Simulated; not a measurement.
Write the native input for the program that does the following.

```yaml
Task: relaxation of the atoms
Functional: PBEsol
Potentials_or_basis: built-in PAW
Cutoff: "420 eV (not typed: the program's choice for these potentials)"
k_mesh: 10 × 10 × 10
Occupations: gaussian, width 0.01 eV
Spin: no spin polarisation
```

Li2O:

```xyz
3
Lattice="3.2787 0.0000 0.0000 1.6582 2.8345 0.0000 1.6204 0.9406 2.7112" Properties=species:S:1:pos:R:3 pbc="T T T"
O     0.0000    0.0000    0.0000
Li    1.6393    0.9438    0.6778
Li    4.9180    2.8313    2.0334
```

The cell comes from a database or a generator and needn't be the stable form of this composition.

The cell isn't the ideal one: cell strained at random at fixed volume.

These files were run (other wordings do the same):

input.yaml

```yaml
crystal:
  lattice:
    - [3.27871011, 0.0, 0.0]
    - [1.6582148214, 2.8344601373, 0.0]
    - [1.6204306243, 0.9405931458, 2.7112163756]
  atoms:
    - { symbol: O, position: [0.0, 0.0, 0.0] }
    - { symbol: Li, position: [0.25, 0.25, 0.25] }
    - { symbol: Li, position: [0.75, 0.75, 0.75] }
hamiltonian:
  xc: pbesol
  pseudopotentials: { kind: paw }
kpoints:
  mp_grid: { grid: [10, 10, 10] }
scf:
  occupations: { method: gaussian, width: 0.01 }
output:
  forces: true
  stress: true
  eigenvalues: true
relax:
  f_tol: 0.01
  max_steps: 40
```

Potentials or basis: built-in PAW.

Launch:

```sh
$ dft run input.yaml --threads 2 --pin off --max-ram 5632MiB --backend cpu --events-out ev --progress --plain --runs-dir out
```

It gave:

```
Energy gained by relaxing    : 0.0 meV/atom
Ionic steps                  : 2
Pressure after relaxing      : -3.6 GPa
Largest force after relaxing : 0.006 eV/Å
Band gap on the k mesh       : 4.75 eV, indirect (least direct gap 4.97 eV)
```

Caveat: the pressure holds a Pulay correction of +0.5 GPa for the finite cutoff; the PAW data sets come from PBE, with cores solved anew for the run's functional, which leaves a small shift of forces and pressure; the thresholds are loose for stress.

Wall time 5.9 s on 2 threads of Arm Neoverse V2, with other jobs on the host, peak memory 0.41 GiB.
